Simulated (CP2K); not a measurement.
Runs of CP2K 2026.2 on AlNi. The structure is cubic, space group Pm-3m (No. 221). Conventional cell: a = 2.881 Å, b = 2.881 Å, c = 2.881 Å, α = 90.00°, β = 90.00°, γ = 90.00°. Ni (site symmetry m-3m) is surrounded by 8 Al at 2.50 Å. Al (site symmetry m-3m) is surrounded by 8 Ni at 2.50 Å. 

```tsv
level	smearing	NGRIDS	cutoff radius of the dispersion sum (A)	cutoff of the non-local correlation (Ry)	pressure (GPa)	moment (μB)
PBE+D2	fermi-dirac 0.05 eV	4	20	-	(a)	0.00
PBE+D3(BJ)+ATM	fermi-dirac 0.05 eV	4	20	-	-3.1	0.00
PBE+rVV10	fermi-dirac 0.05 eV	4	-	300	1.3	0.00
PBE	gaussian 0.1 eV	5	-	-	2.1	0.00
PBE+D3(BJ)	fermi-dirac 0.05 eV	4	20	-	(b)	0.00
```

Alike in all rows: task single point; potentials or basis GTH_POTENTIALS Ni GTH-PBE-q18; POTENTIAL_UZH Al GTH-PBE-q3; TZVP-MOLOPT-SR-GTH, TZVP-MOLOPT-PBE-GTH basis; spin collinear, ferromagnetic start; cell as given; k mesh 9 × 9 × 9.

Problem. Estimate the missing entries.

Solution. (a) -2.7; (b) -4.0.

Caveats: the basis of atomic orbitals isn't converged, which shifts pressures, moduli and gaps.

Time and hardware: 5 timed runs behind this (inputs of 2 atoms) took 1.7 to 2.2 min of wall time each (median 1.9 min), on one thread of Arm Neoverse V2. Among them: PBE single point, 1.7 min; PBE+D3(BJ) single point, 1.9 min; PBE+D2 single point, 1.9 min. This isn't a like-for-like benchmark. The hosts were shared with other jobs.
